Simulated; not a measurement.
A run of the program:

File input.yaml:

```yaml
crystal:
  lattice:
    - [4.155481, 0.0, 0.0]
    - [0.0, 4.155481, 0.0]
    - [0.0, 0.0, 4.155481]
  atoms:
    - { symbol: Pb, position: [0.0, 0.0, 0.0] }
    - { symbol: Hf, position: [0.5, 0.5, 0.5] }
    - { symbol: O, position: [0.5, 0.5, 0.0] }
    - { symbol: O, position: [0.5, 0.0, 0.5] }
    - { symbol: O, position: [0.0, 0.5, 0.5] }
kpoints:
  mp_grid: { grid: [7, 7, 7] }
  band_path:
    path:
      - [0.0, 0.0, 0.0]
      - [0.0, 0.5, 0.0]
      - [0.5, 0.5, 0.0]
      - [0.0, 0.0, 0.0]
      - [0.5, 0.5, 0.5]
      - [0.0, 0.5, 0.0]
    npoints: 12
scf:
  occupations: { method: fermi_dirac, width: 0.05 }
hamiltonian:
  xc: lda
  pseudopotentials: { kind: all_electron, lapw: { basis_error: 0.002 } }
output:
  forces: true
  stress: true
  eigenvalues: true
```

Potentials or basis: all-electron LAPW, scalar-relativistic.

Command:

```bash
$ dft run input.yaml --threads 4 --pin off --max-ram 12288MiB --backend cpu --events-out ev --progress --plain --runs-dir out
```

Hardware: 4 threads of Arm Neoverse V2 (shared host).

How long does it take, and how much memory?

Run time: 22 s on 4 threads of Arm Neoverse V2, on a shared host, peak memory 0.66 GiB. Counts: scf iterations 10, plane waves 1309, k points 20, bands 69.
